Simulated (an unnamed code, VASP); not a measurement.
One calculation of CuO (Tenorite), two programs

Contents of INCAR:

```
SYSTEM = CuO
ALGO     = Normal         ! electronic algorithm
EDIFF    = 1E-6           ! SCF threshold, eV
EDIFFG   = -0.01          ! ionic threshold
ENCUT    = 580            ! plane-wave cutoff, eV
GGA      = PE             ! functional
IBRION   = 2              ! ionic algorithm
ISIF     = 3              ! what is computed and relaxed
ISMEAR   = -1             ! smearing method
LASPH    = .TRUE.         ! aspherical terms in the spheres
LCHARG   = .FALSE.        ! write CHGCAR
LREAL    = .FALSE.        ! projectors in reciprocal space
LWAVE    = .FALSE.        ! write WAVECAR
NELM     = 100            ! most SCF steps
NSW      = 60             ! ionic steps
PREC     = Accurate       ! precision mode
SIGMA    = 0.05           ! smearing width, eV
```

File KPOINTS:

```
k-points
0
G
  10 10 5
  0 0 0
```

The input POSCAR:

```
CuO
1.0
    2.3446500000     -1.7134000000      0.0000000000
    2.3446500000      1.7134000000      0.0000000000
   -0.8605543552      0.0000000000      5.0594363927
Cu O
2 2
Direct
    0.4968000000      0.0032000000      0.5000000000
    0.0032000000      0.4968000000      0.0000000000
    0.4056000000      0.5714000000      0.7537000000
    0.5714000000      0.4056000000      0.2537000000
```

The input input.yaml:

```yaml
crystal:
  lattice:
    - [2.34465, -1.7134, 0.0]
    - [2.34465, 1.7134, 0.0]
    - [-0.8605543552, 0.0, 5.0594363927]
  atoms:
    - { symbol: Cu, position: [0.4968, 0.0032, 0.5] }
    - { symbol: Cu, position: [0.0032, 0.4968, 0.0] }
    - { symbol: O, position: [0.4056, 0.5714, 0.7537] }
    - { symbol: O, position: [0.5714, 0.4056, 0.2537] }
hamiltonian:
  xc: pbe
  pseudopotentials: { kind: paw }
kpoints:
  mp_grid: { grid: [10, 10, 5] }
scf:
  occupations: { method: fermi_dirac, width: 0.05 }
output:
  forces: true
  stress: true
  eigenvalues: true
relax:
  f_tol: 0.01
  max_steps: 40
  cell: { stress_tol: 0.05 }
```

Alike in both runs: task relaxation of cell and atoms; functional PBE; k mesh 10 × 10 × 5; occupations fermi-dirac, width 0.05 eV; no spin polarisation.

|  | VASP | unnamed code |
| --- | --- | --- |
| version | VASP 6.6.1 | unnamed code |
| potentials or method | VASP PAW PBE potentials, release 64 (Cu, O) | unnamed-code PAW |
| plane-wave cutoff (eV) | 580 | 420 |
| valence electrons in the cell | 34 | 50 |

|  | VASP | unnamed code | unnamed code less VASP |
| --- | --- | --- | --- |
| gap on the k mesh at the Fermi level, each at its own relaxed structure (eV) | none | none | - |
| relaxed volume (Å³/atom) | 11.18 | 11.20 | +0.021 |
| relaxed cell length with the largest relative difference (Å) | 5.169 | 5.149 | -0.0202 |
| energy change over the relaxation (meV/atom) | -57 | -64 | -6.2 |

A gap of «none» marks a metal or a gap that the smearing closes. The two sets of potentials don't hold the same shells in valence.

Caveats: the run has no spin polarisation; semilocal functionals often make such compounds metallic where correlation or magnetic order opens a gap, which also shifts bond lengths; the volume moved by +10 % from the deposited cell, more than functionals usually miss (VASP); the plane-wave basis is chosen anew once the cell has moved, so the energies of steps on either side of that aren't comparable (unnamed code); the pressure holds a Pulay correction of +0.6 GPa for the finite cutoff (unnamed code). With open d or f shells a metallic result of PBE can be an artefact of self-interaction; +U or a hybrid may open a gap. Zero-point motion and thermal expansion aren't in these numbers.

How long it took:

- unnamed code: 137 s of wall time on 2 threads of an Intel Xeon Platinum 8559C (Emerald Rapids), started by `dft run input.yaml --threads 2 --pin off --max-ram 5632MiB --backend cpu --events-out ev --progress --plain --runs-dir out`.

Each time is that of a single run on a shared host, so it is rough. The unnamed code's time covers its whole relaxation, of 22 steps. The unnamed code was a development build.
